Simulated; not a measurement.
**CdBiClO$_{2}$, a database entry at a rescaled volume**

```
O Cl Cd Bi
1.0
     7.56231    0.00000    0.00000
     0.00000    4.12579    0.00000
    -1.20699    0.00000    5.91719
O Cl Cd Bi
4 2 2 2
Direct
  0.86400 0.25000 0.51300
  0.13600 0.75000 0.48700
  0.40000 0.25000 0.55500
  0.60000 0.75000 0.44500
  0.81820 0.75000 0.03600
  0.18180 0.25000 0.96400
  0.90920 0.75000 0.66370
  0.09080 0.25000 0.33630
  0.59540 0.25000 0.31010
  0.40460 0.75000 0.68990
```

Method: r2SCAN, no spin polarisation; PAW, plane waves to 500 eV, 4×6×5 Γ-centred mesh, fermi-dirac occupations (width 0.1 eV), atoms fixed.

**Band edges.** Within 0.7 eV of the edges, the states project mainly on O p (67 %) and Cl p (15 %) below the gap and on Bi p (52 %), O p (14 %) and Cd s (13 %) above it.
**Charges.** Bader charges in e: Cd +1.30, Bi +1.85, Cl -0.70, O -1.25 to -1.20. In the mean Bi gives up most and O takes most.
**Electronic structure.** The gap is 3.53 eV, indirect (the least direct gap found is 3.67 eV).
**Stress.** The pressure is 2.0 GPa (compression positive), so with the atoms held at these fractions the cell would first expand; the forces are large, so a full relaxation may end otherwise. The principal stresses -0.2, 2.6, 3.5 GPa differ, so its shape would change too.

Origin: a database entry at a rescaled volume. Caveats: no spin-orbit coupling, which can shift this gap by tenths of an eV.

The run behind this (10 atoms in its input) took 3.7 min of wall time on one thread (processor not recorded). The program was a development build.
